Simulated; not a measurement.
Runs of the program on HfW2. Symmetry: Fmmm, No. 69, orthorhombic system. The conventional cell has a = 3.236 Å, b = 4.747 Å, c = 13.802 Å, α = 90.00°, β = 90.00°, γ = 90.00°. W (site symmetry mm2) has 6 W at 2.67 to 2.87 Å and 2 Hf at 2.89 Å as nearest neighbours. Hf (site symmetry mmm) is surrounded by 6 Hf at 2.87 to 3.24 Å and 4 W at 2.89 Å. The cell comes from a database or a generator and needn't be the stable form of this composition.

```tsv
level	cutoff (eV)	gap on the mesh (eV)	pressure (GPa)	relaxed volume (Å³/atom)
LDA	420	none	0.0	16.65
PBE	420	none	0.0	17.66
PBEsol	420	none	0.0	17.06
BLYP	420	none	0.0	18.29
RPBE	420	none	0.0	17.96
r2SCAN	500	none	0.0	(a)
revPBE	420	none	0.0	(b)
```

Alike in all rows: task relaxation of cell and atoms; potentials or basis built-in PAW; no spin polarisation; cell relaxed; k mesh 10 × 10 × 10; smearing fermi-dirac 0.05 eV.

Task: Fill in the values left out.

Result: (a) 17.41; (b) 17.88.

Caveats: the plane-wave basis is chosen anew once the cell has moved, so the energies of steps on either side of that aren't comparable; the PAW data sets come from PBE, with cores solved anew for the run's functional, which leaves a small shift of forces and pressure (some runs).

A k mesh can miss the band edges, and the runs leave out spin-orbit coupling on Hf, W.

A gap of «none» marks a metal or a gap under the smearing width.

Wall-clock times with 3 atoms in the input: PBE cell relaxation, 42 s; LDA cell relaxation, 46 s; BLYP cell relaxation, 48 s; RPBE cell relaxation, 48 s; revPBE cell relaxation, 48 s; PBEsol cell relaxation, 53 s; r2SCAN cell relaxation, 98 s. They ran on 2 threads of Arm Neoverse V2. Each time covers all that its run computed. The hosts were shared with other jobs. The program was a development build.
